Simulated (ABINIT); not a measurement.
# Cu (Fm-3m) in ABINIT: notebook

One crystal, Cu, is run at these levels: BP86+D2, LDA, AM05, LDA-VWN; tasks: equation of state, band structure.

Program: ABINIT 10.8.3 (patched build). These are calculated values, not measurements. Logs are shortened: lines on timing, memory, paths and dates and some standing lists are left out, and cuts for length are marked. The log counts tension as positive stress, the text compression.

## (1) Starting point

The structure is cubic, space group Fm-3m (No. 225). Conventional cell: a = 3.615 Å, b = 3.615 Å, c = 3.615 Å, α = 90.00°, β = 90.00°, γ = 90.00°. Around Cu (site symmetry m-3m) lie 12 Cu at 2.56 Å.

## (2) Equation of state, BP86+D2

run.abi

```
ndtset 7
getwfk -1
scalecart1 3*0.9795861087
scalecart2 3*0.9864848297
scalecart3 3*0.9932883884
scalecart4 3*1.0000000000
scalecart5 3*1.0066227096
scalecart6 3*1.0131594038
scalecart7 3*1.0196128224

pp_dirpath "./"
pseudos "Cu.GGA_PBE-JTH.xml"

acell 2.556191014 2.556191014 2.556191014 Angstrom
rprim
     0.0000000000     0.7071067812     0.7071067812
     0.7071067812     0.0000000000     0.7071067812
     0.7071067812     0.7071067812     0.0000000000
ntypat 1
znucl 29
natom 1
typat 1
xred
     0.0000000000     0.0000000000     0.0000000000

ecut 20.0
pawecutdg 40.0

kptopt 1
ngkpt 13 13 13
nshiftk 1
shiftk 0.0 0.0 0.0

ixc -106132
vdw_xc 5

nband 14
occopt 3
tsmear 0.05 eV

nstep 100
tolvrs 1.0e-9

iomode 3
prtwf 1
prtden 0
prteig 0
prtebands 0
enunit 2
```

Potentials or basis: JTH PAW PBE v2.0.

Launch:

```console
abinit run.abi > log 2>&1
```

run.abo:

```text
.Version 10.8.3 of ABINIT
 DATASET    1 : space group Fm -3 m (#225); Bravais cF (face-center cubic)
================================================================================
 Values of the parameters that define the memory need for DATASET  1.
     intxc =       0    ionmov =       0      iscf =      17    lmnmax =      18
     lnmax =       6     mgfft =      20  mpssoang =       3    mqgrid =    3001
     natom =       1  nloc_mem =       2    nspden =       1   nspinor =       1
    nsppol =       1      nsym =      48    n1xccc =       1    ntypat =       1
    occopt =       3   xclevel =       2
       mpw =         328          nfft =        8000          nkpt =          84
 PAW method is used; the additional fine FFT grid is defined by:
   mgfftf=        30    nfftf =     27000
================================================================================
================================================================================
[... 71 lines left out ...]
 DATASET    7 : space group Fm -3 m (#225); Bravais cF (face-center cubic)
================================================================================
 Values of the parameters that define the memory need for DATASET  7.
     intxc =       0    ionmov =       0      iscf =      17    lmnmax =      18
     lnmax =       6     mgfft =      20  mpssoang =       3    mqgrid =    3001
     natom =       1  nloc_mem =       2    nspden =       1   nspinor =       1
    nsppol =       1      nsym =      48    n1xccc =       1    ntypat =       1
    occopt =       3   xclevel =       2
       mpw =         373          nfft =        8000          nkpt =          84
 PAW method is used; the additional fine FFT grid is defined by:
   mgfftf=        30    nfftf =     27000
================================================================================
================================================================================

--------------------------------------------------------------------------------
------------- Echo of variables that govern the present computation ------------
--------------------------------------------------------------------------------
 -outvars: echo values of preprocessed input variables --------
            acell      4.8305009420E+00  4.8305009420E+00  4.8305009420E+00 Bohr
              amu      6.35460000E+01
             ecut      2.00000000E+01 Hartree
           enunit           2
           getwfk          -1
                       outvar_i_n : Printing only first  50 k-points.
              ixc     -106132
           jdtset        1    2    3    4    5    6    7
                       outvar_i_n : Printing only first  50 k-points.
         kptrlatt       13    0    0      0   13    0      0    0   13
          kptrlen1     6.15145911E+01
          kptrlen2     6.19478067E+01
          kptrlen3     6.23750464E+01
          kptrlen4     6.27965122E+01
          kptrlen5     6.32123953E+01
          kptrlen6     6.36228769E+01
          kptrlen7     6.40281291E+01
            natom           1
            nband          14
           ndtset           7
            ngfft          20      20      20
          ngfftdg          30      30      30
             nkpt          84
            nstep         100
             nsym          48
           ntypat           1
                       prtocc : prtvol=0, do not print more k-points.
           occopt           3
        pawecutdg      4.00000000E+01 Hartree
         pawxcdev           0
           prtden           0
        prtebands           0
           prteig           0
            rprim1     0.0000000000E+00  6.9267198023E-01  6.9267198023E-01
                       6.9267198023E-01  0.0000000000E+00  6.9267198023E-01
                       6.9267198023E-01  6.9267198023E-01  0.0000000000E+00
            rprim2     0.0000000000E+00  6.9755011263E-01  6.9755011263E-01
                       6.9755011263E-01  0.0000000000E+00  6.9755011263E-01
                       6.9755011263E-01  6.9755011263E-01  0.0000000000E+00
            rprim3     0.0000000000E+00  7.0236095512E-01  7.0236095512E-01
                       7.0236095512E-01  0.0000000000E+00  7.0236095512E-01
                       7.0236095512E-01  7.0236095512E-01  0.0000000000E+00
            rprim4     0.0000000000E+00  7.0710678120E-01  7.0710678120E-01
                       7.0710678120E-01  0.0000000000E+00  7.0710678120E-01
                       7.0710678120E-01  7.0710678120E-01  0.0000000000E+00
            rprim5     0.0000000000E+00  7.1178974407E-01  7.1178974407E-01
                       7.1178974407E-01  0.0000000000E+00  7.1178974407E-01
                       7.1178974407E-01  7.1178974407E-01  0.0000000000E+00
            rprim6     0.0000000000E+00  7.1641188486E-01  7.1641188486E-01
                       7.1641188486E-01  0.0000000000E+00  7.1641188486E-01
                       7.1641188486E-01  7.1641188486E-01  0.0000000000E+00
            rprim7     0.0000000000E+00  7.2097514092E-01  7.2097514092E-01
                       7.2097514092E-01  0.0000000000E+00  7.2097514092E-01
                       7.2097514092E-01  7.2097514092E-01  0.0000000000E+00
          spgroup         225
           tolvrs      1.00000000E-09
           tsmear      1.83746611E-03 Hartree
            typat      1
           useylm           1
           vdw_xc           5
                       outvars : Printing only first  50 k-points.
            znucl       29.00000

================================================================================

 chkinp: Checking input parameters for consistency, jdtset=   1.

 chkinp: Checking input parameters for consistency, jdtset=   2.

 chkinp: Checking input parameters for consistency, jdtset=   3.

 chkinp: Checking input parameters for consistency, jdtset=   4.
[... 27 lines left out ...]
 getcut: wavevector=  0.0000  0.0000  0.0000  ngfft=  20  20  20
         ecut(hartree)=     20.000   => boxcut(ratio)=   2.09950

 Fine grid specifications (used for densities):

 getcut: wavevector=  0.0000  0.0000  0.0000  ngfft=  30  30  30
         ecut(hartree)=     40.000   => boxcut(ratio)=   2.22932

 getcut : COMMENT -
  Note that boxcut > 2.2 ; recall that boxcut=Gcut(box)/Gcut(sphere) = 2
  is sufficient for exact treatment of convolution.
  Such a large boxcut is a waste : you could raise ecut
  e.g. ecut=   49.698893 Hartrees makes boxcut=2

--- Pseudopotential description ------------------------------------------------
- pspini: atom type   1  psp file is ./Cu.GGA_PBE-JTH.xml
 Pseudopotential format is: paw10
 basis_size (lnmax)=  6 (lmn_size= 18), orbitals=   0   0   1   1   2   2
 Spheres core radius: rc_sph= 2.00090475
 Shapefunction is SIN type: shapef(r)=[sin(pi*r/rshp)/(pi*r/rshp)]**2
 Radius for shape functions =  1.80603571
 Compensation charge density is not taken into account in XC energy/potential

   7.07019918E+02                                ecore*ucvol(ha*bohr**3)
--------------------------------------------------------------------------------

[... 7 lines left out ...]

     iter   Etot(hartree)      deltaE(h)  residm     nres2
 ETOT  1  -194.96987218572    -1.950E+02 4.736E+01 1.523E+01
 ETOT  2  -198.27590227916    -3.306E+00 2.899E-01 1.040E+02
 ETOT  3  -198.08655373234     1.893E-01 2.394E-01 1.967E+01
 ETOT  4  -198.03096767936     5.559E-02 6.389E-02 1.272E+00
 ETOT  5  -198.02710026192     3.867E-03 6.971E-03 4.261E-01
 ETOT  6  -198.02632078121     7.795E-04 1.581E-03 2.386E-01
 ETOT  7  -198.02535133557     9.694E-04 6.630E-04 6.833E-04
 ETOT  8  -198.02535841364    -7.078E-06 7.412E-04 9.812E-04
 ETOT  9  -198.02535586633     2.547E-06 6.598E-05 7.195E-04
 ETOT 10  -198.02535875976    -2.893E-06 1.201E-04 8.880E-04
 ETOT 11  -198.02535754685     1.213E-06 3.560E-05 3.662E-04
[... 158 lines left out ...]
 getcut: wavevector=  0.0000  0.0000  0.0000  ngfft=  20  20  20
         ecut(hartree)=     20.000   => boxcut(ratio)=   2.08481

 Fine grid specifications (used for densities):

 getcut: wavevector=  0.0000  0.0000  0.0000  ngfft=  30  30  30
         ecut(hartree)=     40.000   => boxcut(ratio)=   2.21373

 getcut : COMMENT -
  Note that boxcut > 2.2 ; recall that boxcut=Gcut(box)/Gcut(sphere) = 2
  is sufficient for exact treatment of convolution.
  Such a large boxcut is a waste : you could raise ecut
  e.g. ecut=   49.006212 Hartrees makes boxcut=2

--------------------------------------------------------------------------------

-inwffil : will read wavefunctions from disk file runo_DS1_WFK.nc

================================================================================

--- !BeginCycle
iteration_state: {dtset: 2, }
solver: {iscf: 17, nstep: 100, nline: 4, wfoptalg: 10, }
tolerances: {tolvrs: 1.00E-09, }
...
[... 1058 lines left out ...]
 Cartesian components of stress tensor (hartree/bohr^3)
  sigma(1 1)=  6.07355955E-04  sigma(3 2)=  0.00000000E+00
  sigma(2 2)=  6.07355955E-04  sigma(3 1)=  0.00000000E+00
  sigma(3 3)=  6.07355955E-04  sigma(2 1)=  0.00000000E+00

-Cartesian components of stress tensor (GPa)         [Pressure= -1.7869E+01 GPa]
- sigma(1 1)=  1.78690291E+01  sigma(3 2)=  0.00000000E+00
- sigma(2 2)=  1.78690291E+01  sigma(3 1)=  0.00000000E+00
- sigma(3 3)=  1.78690291E+01  sigma(2 1)=  0.00000000E+00

== END DATASET(S) ==============================================================
================================================================================

 -outvars: echo values of variables after computation  --------
            acell      4.8305009420E+00  4.8305009420E+00  4.8305009420E+00 Bohr
           etotal1    -1.9802535665E+02
           etotal2    -1.9802527338E+02
           etotal3    -1.9802506772E+02
           etotal4    -1.9802469620E+02
           etotal5    -1.9802420950E+02
           etotal6    -1.9802360906E+02
           etotal7    -1.9802294795E+02
            fcart1    -0.0000000000E+00 -0.0000000000E+00 -0.0000000000E+00
            fcart2    -0.0000000000E+00 -0.0000000000E+00 -0.0000000000E+00
            fcart3    -0.0000000000E+00 -0.0000000000E+00 -0.0000000000E+00
            fcart4    -0.0000000000E+00 -0.0000000000E+00 -0.0000000000E+00
            fcart5    -0.0000000000E+00 -0.0000000000E+00 -0.0000000000E+00
            fcart6    -0.0000000000E+00 -0.0000000000E+00 -0.0000000000E+00
            fcart7    -0.0000000000E+00 -0.0000000000E+00 -0.0000000000E+00
            rprim1     0.0000000000E+00  6.9267198023E-01  6.9267198023E-01
                       6.9267198023E-01  0.0000000000E+00  6.9267198023E-01
                       6.9267198023E-01  6.9267198023E-01  0.0000000000E+00
            rprim2     0.0000000000E+00  6.9755011263E-01  6.9755011263E-01
                       6.9755011263E-01  0.0000000000E+00  6.9755011263E-01
                       6.9755011263E-01  6.9755011263E-01  0.0000000000E+00
            rprim3     0.0000000000E+00  7.0236095512E-01  7.0236095512E-01
                       7.0236095512E-01  0.0000000000E+00  7.0236095512E-01
[... 9 lines left out ...]
                       7.1641188486E-01  7.1641188486E-01  0.0000000000E+00
            rprim7     0.0000000000E+00  7.2097514092E-01  7.2097514092E-01
                       7.2097514092E-01  0.0000000000E+00  7.2097514092E-01
                       7.2097514092E-01  7.2097514092E-01  0.0000000000E+00
           strten1     1.6559441119E-04  1.6559441119E-04  1.6559441119E-04
                       0.0000000000E+00  0.0000000000E+00  0.0000000000E+00
           strten2     2.6833057475E-04  2.6833057475E-04  2.6833057475E-04
                       0.0000000000E+00  0.0000000000E+00  0.0000000000E+00
           strten3     3.5656863605E-04  3.5656863605E-04  3.5656863605E-04
                       0.0000000000E+00  0.0000000000E+00  0.0000000000E+00
           strten4     4.3474650106E-04  4.3474650106E-04  4.3474650106E-04
                       0.0000000000E+00  0.0000000000E+00  0.0000000000E+00
           strten5     5.0262781361E-04  5.0262781361E-04  5.0262781361E-04
                       0.0000000000E+00  0.0000000000E+00  0.0000000000E+00
           strten6     5.6009191222E-04  5.6009191222E-04  5.6009191222E-04
                       0.0000000000E+00  0.0000000000E+00  0.0000000000E+00
           strten7     6.0735595516E-04  6.0735595516E-04  6.0735595516E-04
                       0.0000000000E+00  0.0000000000E+00  0.0000000000E+00
 Calculation completed.
```

Run time: 95 s. Hardware: 1 thread of Arm Neoverse V1, shared host; peak memory 0.13 GiB.

Results:

```
Equilibrium volume : 11.13 Å³/atom (rough: see the caveat)
Bulk modulus       : 160 GPa (rough)
```

Energy against volume, from the lowest point:
```tsv
volume (Å³/atom)	energy (meV/atom)
11.102	0.00
11.338	2.27
11.574	7.86
11.810	17.97
12.047	31.22
12.283	47.55
12.519	65.54
```

Caveat: the cutoff is too short for stress, so the log's stress isn't used; pressures at fixed basis lie under the slope of the energies; the minimum lies near or beyond the end of the volumes run; the PAW data sets were made with another functional, which shifts forces and pressure a little.

(Part 1 of 3 ends here.)
